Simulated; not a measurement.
# Ti3Al (P-6m2): further runs

Runs on Ti3Al. Level: LDA. Tasks: single point, equation of state.

Program: an electronic-structure code. These are calculated values, not measurements. Logs are shortened: lines on timing, memory, paths and dates and some standing lists are left out, and cuts for length are marked.

### Step 1. The crystal as given

The structure is hexagonal, space group P-6m2 (No. 187). Conventional cell: a = 2.928 Å, b = 2.928 Å, c = 9.226 Å, α = 90.00°, β = 90.00°, γ = 120.00°. Ti (site symmetry 3m) has 9 Ti at 2.86 to 2.93 Å and 3 Al at 2.86 Å as nearest neighbours. Ti (site symmetry -6m2) has 12 Ti at 2.86 to 2.93 Å as nearest neighbours. Al (site symmetry -6m2) has 6 Ti at 2.86 Å and 6 Al at 2.93 Å as nearest neighbours.

The cell comes from a database or a generator and needn't be the stable form of this composition.

### Step 2. Single point, LDA, 16.09 Å³/atom (volume scaled by 0.94)

File input.yaml:

```yaml
crystal:
  lattice:
    - [2.8677796942, 0.0, 0.0]
    - [-1.4338898471, 2.4835700677, 0.0]
    - [0.0, 0.0, 9.0380160492]
  atoms:
    - { symbol: Ti, position: [0.3333333333, 0.6666666667, 0.249406] }
    - { symbol: Ti, position: [0.3333333333, 0.6666666667, 0.750594] }
    - { symbol: Ti, position: [0.6666666667, 0.3333333333, 0.0] }
    - { symbol: Al, position: [0.6666666667, 0.3333333333, 0.5] }
kpoints:
  mp_grid: { grid: [10, 10, 3] }
scf:
  occupations: { method: fermi_dirac, width: 0.05 }
hamiltonian:
  xc: lda
  pseudopotentials: { kind: all_electron, lapw: { basis_error: 0.002 } }
output:
  forces: true
  stress: true
  eigenvalues: true
```

Potentials or basis: all-electron LAPW, scalar-relativistic.

Run with:

```sh
> dft run input.yaml --threads 2 --pin off --max-ram 8192MiB --backend cpu --events-out ev --progress --plain --runs-dir out
```

Output:

```text
Warning: RAYON_NUM_THREADS=2 ignored (pool sized by the plan → 2); use --threads N
LAPW: plane waves up to 7.569 Å⁻¹, error target 2.0e-3 eV per atom; small_component_spin mean_spin; Al in spheres of 1.398 Å, 11 of its electrons in bands, Dirac shells []; Ti in spheres of 1.398 Å, 12 of its electrons in bands, Dirac shells [] (how accurate: hamiltonian.pseudopotentials.lapw.basis_error, Limitations)
Engine: dft, aarch64-unknown-linux-gnu
Pseudopotentials: kind: all_electron
Pseudopotential: Ti, LAPW, valence charge 12, lapw/all_electron/scalar/gaussian/Ti, Koelling and Harmon's equation, gaussian nucleus
Pseudopotential: Al, LAPW, valence charge 11, lapw/all_electron/scalar/gaussian/Al, Koelling and Harmon's equation, gaussian nucleus
Functional definition: SPW92
  exchange = slater_x
  correlation = pw_c
Crystal: 4 atoms, lattice volume = 64.372 Å³
Basis set: ecut = 218.28870388909314 eV, 483 PW (Γ), exchange–correlation at level 2
Bands: 29, of which v1, the nominal top of the filled ones, is band 24 counted from 1 (23 counted from 0)
Symmetry: 12 space group operations
Space group: P-6m2 (ITA 187), of the structure as read, at distance tolerance 4.0e-5 Å
k-points: 28 of 300 (time reversal used)
Non-local potential: Ti, projectors of the file, none
Non-local potential: Al, projectors of the file, none
Initial density: superposition of atomic densities (chi_scale 0.1, normalization cell, long waves kept (reshape's long-wave potential 0.14 eV rms))
Initial wavefunctions: plane waves of lowest kinetic energy (no species holds an atomic orbital)
Functional: x = slater, c = lda
iter 1 solved again at ethr=5.21e-3 eV; its pass at ethr=1.00e-1 eV (dr2=2.45e0 eV) is discarded
SCF iter   1: F=—  HF=-76136.400858 eV  |F-HF|=—  |Δ(HF+E_count)|=         —  Δρ=2.74e-2  dr2=2.45e0  ethr=5.21e-3  ⟨swp⟩=2.0  Hψ=5649  notcnv=0
preconditioner: auto → Kerker (q_TF=auto, 2.589 Å⁻¹)  [metal: Δε(μ)=0.067 eV  Ē_g=3.366 eV  σ=0.050 eV  W_gap=0.32  n_scr=12 (ndim 8)  ℏωp=17.9 eV  f_vac=0.000  D(μ)=3.84/eV (n_scr^D=50)]
SCF iter   2: F=—  HF=-76135.974100 eV  |F-HF|=—  |Δ(HF+E_count)|=   4.27e-1  Δρ=2.12e-2  dr2=1.56e0  ethr=5.21e-3  ⟨swp⟩=2.3  Hψ=2697  notcnv=0
SCF iter   3: F=—  HF=-76135.950498 eV  |F-HF|=—  |Δ(HF+E_count)|=   2.36e-2  Δρ=2.71e-2  dr2=4.79e0  ethr=3.32e-3  ⟨swp⟩=2.6  Hψ=2681  notcnv=0  recentre
SCF iter   4: F=—  HF=-76135.745008 eV  |F-HF|=—  |Δ(HF+E_count)|=   2.05e-1  Δρ=1.02e-2  dr2=3.40e-1  ethr=3.32e-3  ⟨swp⟩=2.0  Hψ=2576  notcnv=0
SCF iter   5: F=—  HF=-76135.687649 eV  |F-HF|=—  |Δ(HF+E_count)|=   5.74e-2  Δρ=3.66e-3  dr2=4.62e-2  ethr=7.24e-4  ⟨swp⟩=2.0  Hψ=2664  notcnv=0
iter 6 solved again at ethr=7.55e-6 eV; its pass at ethr=9.82e-5 eV (dr2=3.55e-3 eV) is discarded
SCF iter   6: F=—  HF=-76135.683142 eV  |F-HF|=—  |Δ(HF+E_count)|=         —  Δρ=1.29e-3  dr2=3.55e-3  ethr=7.55e-6  ⟨swp⟩=2.0  Hψ=4309  notcnv=0
the basis was enlarged: its passes take 94.8 KiB over the memory plan, 2 of 2 planned eigensolver slots
SCF iter   7: F=—  HF=-76135.682370 eV  |F-HF|=—  |Δ(HF+E_count)|=   7.72e-4  Δρ=3.65e-4  dr2=2.56e-4  ethr=7.55e-6  ⟨swp⟩=2.0  Hψ=2555  notcnv=0
SCF iter   8: F=—  HF=-76135.682360 eV  |F-HF|=—  |Δ(HF+E_count)|=   9.34e-6  Δρ=2.47e-4  dr2=2.09e-4  ethr=5.45e-7  ⟨swp⟩=2.2  Hψ=2561  notcnv=0
SCF iter   9: F=—  HF=-76135.682341 eV  |F-HF|=—  |Δ(HF+E_count)|=   1.89e-5  Δρ=4.22e-5  dr2=4.17e-6  ethr=4.45e-7  ⟨swp⟩=2.0  Hψ=2557  notcnv=0
SCF iter  10: F=—  HF=-76135.682341 eV  |F-HF|=—  |Δ(HF+E_count)|=   5.43e-7  Δρ=1.21e-5  dr2=7.16e-7  ethr=8.87e-9  ⟨swp⟩=2.0  Hψ=2555  notcnv=0
SCF iter  11: F=-76135.682341 eV  HF=-76135.682341 eV  |F-HF|=1.26e-8  |Δ(HF+E_count)|=   4.38e-8  Δρ=2.90e-6  dr2=9.74e-9  ethr=1.52e-9  ⟨swp⟩=2.0  Hψ=2555  notcnv=0
SCF 1 converged in 11 iterations: F = -76135.682341 eV  dr2 = 9.74e-9
SCF converged after 11 iterations
Free energy (F): -76135.682341 eV
Harris-Foulkes:  -76135.682341 eV  (|F-HF|=1.26e-8)
Internal energy: -76135.653646 eV  (E = F + TS)
E sigma→0 (E₀):  -76135.667993 eV
Entropy (-TS):   -0.028694 eV (-7.174 meV/atom)
Fermi energy:    13.239479 eV
--- Per-component energies (eV) ---
  E_band       = -914.442731
  E_kinetic    = 76775.081385
  E_xc         = -3776.666095
  E_electrostatic = -149134.068937  (all electrons and nuclei)
  E_smearing   = -0.028694  (= −TS)
  E_closure    = 0.000000  (closes the sum)
  E_atoms      = -76108.456599  (free atoms, spherical and without spin; not in F)
  Σ components = -76135.682341   (vs F -76135.682341, Δ=0.00e0)
  Basis errors (estimates in eV, not in F): energy 2.0e-4 per atom: plane waves 1.5e-4 (7.5e-5 summed), levels above the bands 4.8e-19, relativity 2.4e-9, radial functions 5.3e-5, core shells 6.9e-8; eigenvalues (radial functions only) 1.3e-6; not estimated: angular momenta, meshes, grids; target (lapw.basis_error) 2.0e-3; muffin-tin radii Al 1.398 Å, Ti 1.398 Å
--- Forces (eV/Å), atoms counted from 1 ---
  atom   1  Ti    -0.00000000     0.00000000    -0.10088589
  atom   2  Ti    -0.00000000     0.00000000     0.10088589
  atom   3  Ti     0.00000000    -0.00000000     0.00000000
  atom   4  Al    -0.00000000     0.00000000     0.00000000
  max |Σ_I F_I| component: 2.78e-17 eV/Å
--- Stress (GPa, compression-positive) ---
       -0.606651      -0.000000      -0.000000
       -0.000000      -0.606651      -0.000000
       -0.000000      -0.000000       0.208234
  P = ⅓ Tr σ = -0.3350 GPa (-3.350 kbar)
--- Band table (eV; the first three rows and the last of 28) ---
  k-point 0: bands = ["-88.3553", "-50.5681", "-50.5681", "-50.5082", "-42.7600", "-42.6918", "-42.6165", "-19.6680", "-19.3500", "-18.9944", "-18.9607", "-18.9607", "-18.9102", "-18.9102", "-18.8644", "-18.8644", "4.5854", "8.1861", "8.4010", "10.6637", "12.4973", "13.8610", "13.9992", "14.0693", "14.0693", "14.1699", "14.1699", "14.5077", "14.5077"]
  k-point 1: bands = ["-88.3553", "-50.5681", "-50.5681", "-50.5082", "-42.7600", "-42.6919", "-42.6164", "-19.6693", "-19.3473", "-18.9958", "-18.9607", "-18.9607", "-18.9102", "-18.9102", "-18.8644", "-18.8644", "4.6176", "7.5358", "9.4158", "10.3916", "12.2705", "13.7936", "14.0271", "14.0719", "14.0719", "14.1639", "14.1639", "14.5152", "14.5152"]
  k-point 2: bands = ["-88.3551", "-50.5698", "-50.5685", "-50.5080", "-42.7474", "-42.6822", "-42.6100", "-19.6473", "-19.3512", "-19.0322", "-19.0130", "-18.9785", "-18.9342", "-18.9235", "-18.9195", "-18.8734", "4.8230", "8.4470", "8.6655", "10.9050", "12.5393", "13.4505", "13.7758", "13.9135", "14.1078", "14.2600", "14.3235", "14.4227", "14.6948"]
  k-point 27: bands = ["-88.3532", "-50.5816", "-50.5784", "-50.5059", "-42.5860", "-42.5798", "-42.5665", "-19.5146", "-19.4993", "-19.4293", "-19.3211", "-19.3021", "-19.2418", "-19.1924", "-19.0751", "-19.0565", "10.2292", "11.4922", "11.6915", "11.7783", "12.0281", "12.1177", "12.4206", "12.5619", "13.1324", "13.2761", "13.4644", "14.9726", "15.3335"]
```

Run time: 10 s. Hardware: 2 threads of Arm Neoverse V2, shared host; peak memory 0.34 GiB.

Results:

```
Free energy            : -76135.6823 eV
Pressure               : -0.3 GPa
Largest force          : 0.101 eV/Å
Band gap on the k mesh : none (metal or under the smearing width)
```

### Step 3. Single point, LDA, 16.44 Å³/atom (volume scaled by 0.96)

Edit input.yaml of step 2 so:

```diff
@@ -2,5 +2,5 @@
   lattice:
-    - [2.8677796942, 0.0, 0.0]
-    - [-1.4338898471, 2.4835700677, 0.0]
-    - [0.0, 0.0, 9.0380160492]
+    - [2.8879759913, 0.0, 0.0]
+    - [-1.4439879956, 2.501060574, 0.0]
+    - [0.0, 0.0, 9.1016661466]
   atoms:
```

Potentials or basis: all-electron LAPW, scalar-relativistic.

Run with:

```sh
> dft run input.yaml --threads 2 --pin off --max-ram 8192MiB --backend cpu --events-out ev --progress --plain --runs-dir out
```

Run time: 9.9 s. Hardware: 2 threads of Arm Neoverse V2, shared host; peak memory 0.33 GiB.

It converged, with:

| Property | Result |
| --- | --- |
| Free energy | -76135.6688 eV |
| Pressure | -2.8 GPa |
| Largest force | 0.113 eV/Å |
| Band gap on the k mesh | none (metal or under the smearing width) |

### Step 4. Single point, LDA, 16.78 Å³/atom (volume scaled by 0.98)

Edit input.yaml of step 3 so:

```diff
@@ -2,5 +2,5 @@
   lattice:
-    - [2.8879759913, 0.0, 0.0]
-    - [-1.4439879956, 2.501060574, 0.0]
-    - [0.0, 0.0, 9.1016661466]
+    - [2.9078936965, 0.0, 0.0]
+    - [-1.4539468482, 2.5183098127, 0.0]
+    - [0.0, 0.0, 9.1644382416]
   atoms:
```

Run with:

```sh
> dft run input.yaml --threads 2 --pin off --max-ram 8192MiB --backend cpu --events-out ev --progress --plain --runs-dir out
```

It took 11 s on 2 threads of Arm Neoverse V2, shared host; peak memory 0.34 GiB.

Results (log left out):

```
Free energy            : -76135.6351 eV
Pressure               : -5.0 GPa
Largest force          : 0.125 eV/Å
Band gap on the k mesh : none (metal or under the smearing width)
```

### Step 5. Single point, LDA, 17.12 Å³/atom

Edit input.yaml of step 4 so:

```diff
@@ -2,5 +2,5 @@
   lattice:
-    - [2.9078936965, 0.0, 0.0]
-    - [-1.4539468482, 2.5183098127, 0.0]
-    - [0.0, 0.0, 9.1644382416]
+    - [2.9275422229, 0.0, 0.0]
+    - [-1.4637711114, 2.5353259357, 0.0]
+    - [0.0, 0.0, 9.226362]
   atoms:
```

Run with:

```sh
> dft run input.yaml --threads 2 --pin off --max-ram 8192MiB --backend cpu --events-out ev --progress --plain --runs-dir out
```

Wall time 11 s (2 threads of Arm Neoverse V2, shared host); peak memory 0.33 GiB.

It converged, with:

- Free energy: -76135.5833 eV
- Pressure: -7.1 GPa
- Largest force: 0.137 eV/Å
- Band gap on the k mesh: none (metal or under the smearing width)

### Step 6. Single point, LDA, 17.46 Å³/atom (volume scaled by 1.02)

Edit input.yaml of step 5 so:

```diff
@@ -2,5 +2,5 @@
   lattice:
-    - [2.9275422229, 0.0, 0.0]
-    - [-1.4637711114, 2.5353259357, 0.0]
-    - [0.0, 0.0, 9.226362]
+    - [2.9469304848, 0.0, 0.0]
+    - [-1.4734652423, 2.552116663, 0.0]
+    - [0.0, 0.0, 9.2874655158]
   atoms:
```

Potentials or basis: all-electron LAPW, scalar-relativistic.

Run with:

```sh
> dft run input.yaml --threads 2 --pin off --max-ram 8192MiB --backend cpu --events-out ev --progress --plain --runs-dir out
```

Run time: 11 s. Hardware: 2 threads of Arm Neoverse V2, shared host; peak memory 0.33 GiB.

Results (log left out):

| Item | Value |
| --- | --- |
| Free energy | -76135.5150 eV |
| Pressure | -8.9 GPa |
| Largest force | 0.148 eV/Å |
| Band gap on the k mesh | none (metal or under the smearing width) |

### Step 7. Single point, LDA, 17.80 Å³/atom (volume scaled by 1.04)

Edit input.yaml of step 6 so:

```diff
@@ -2,5 +2,5 @@
   lattice:
-    - [2.9469304848, 0.0, 0.0]
-    - [-1.4734652423, 2.552116663, 0.0]
-    - [0.0, 0.0, 9.2874655158]
+    - [2.9660669332, 0.0, 0.0]
+    - [-1.4830334666, 2.5686893135, 0.0]
+    - [0.0, 0.0, 9.3477754233]
   atoms:
```

Run with:

```sh
> dft run input.yaml --threads 2 --pin off --max-ram 8192MiB --backend cpu --events-out ev --progress --plain --runs-dir out
```

Run time: 11 s. Hardware: 2 threads of Arm Neoverse V2, shared host; peak memory 0.33 GiB.

Results (log left out):

```yaml
Free_energy: -76135.4318 eV
Pressure: -10.5 GPa
Largest_force: 0.160 eV/Å
Band_gap_on_the_k_mesh: none (metal or under the smearing width)
```

### Step 8. Single point, LDA, 18.15 Å³/atom (volume scaled by 1.06)

Edit input.yaml of step 7 so:

```diff
@@ -2,5 +2,5 @@
   lattice:
-    - [2.9660669332, 0.0, 0.0]
-    - [-1.4830334666, 2.5686893135, 0.0]
-    - [0.0, 0.0, 9.3477754233]
+    - [2.9849595887, 0.0, 0.0]
+    - [-1.4924797943, 2.5850508331, 0.0]
+    - [0.0, 0.0, 9.4073169995]
   atoms:
```

Run with:

```sh
> dft run input.yaml --threads 2 --pin off --max-ram 8192MiB --backend cpu --events-out ev --progress --plain --runs-dir out
```

Run time: 11 s. Hardware: 2 threads of Arm Neoverse V2, shared host; peak memory 0.33 GiB.

It converged, with:

```yaml
Free_energy: -76135.3352 eV
Pressure: -12.0 GPa
Largest_force: 0.171 eV/Å
Band_gap_on_the_k_mesh: none (metal or under the smearing width)
```

### Step 9. Equation of state, LDA

Potentials or basis: all-electron LAPW, scalar-relativistic.

No new run: the results of the series are fitted here.

What came out:

```
Equilibrium volume                        : 16.05 Å³/atom (rough: see the caveat)
Bulk modulus at fixed shape and positions : 123 GPa (rough)
```

Energy against volume, from the lowest point:
```
volume (Å³/atom)  energy (meV/atom)
          16.093               0.00
          16.435               3.40
          16.778              11.81
          17.120              24.76
          17.463              41.84
          17.805              62.64
          18.147              86.80
```

Caveat: the minimum lies near or beyond the end of the volumes run; the cell was scaled at fixed shape and fractional positions, which overstates the stiffness of a crystal with free parameters, most of all of layers and chains.
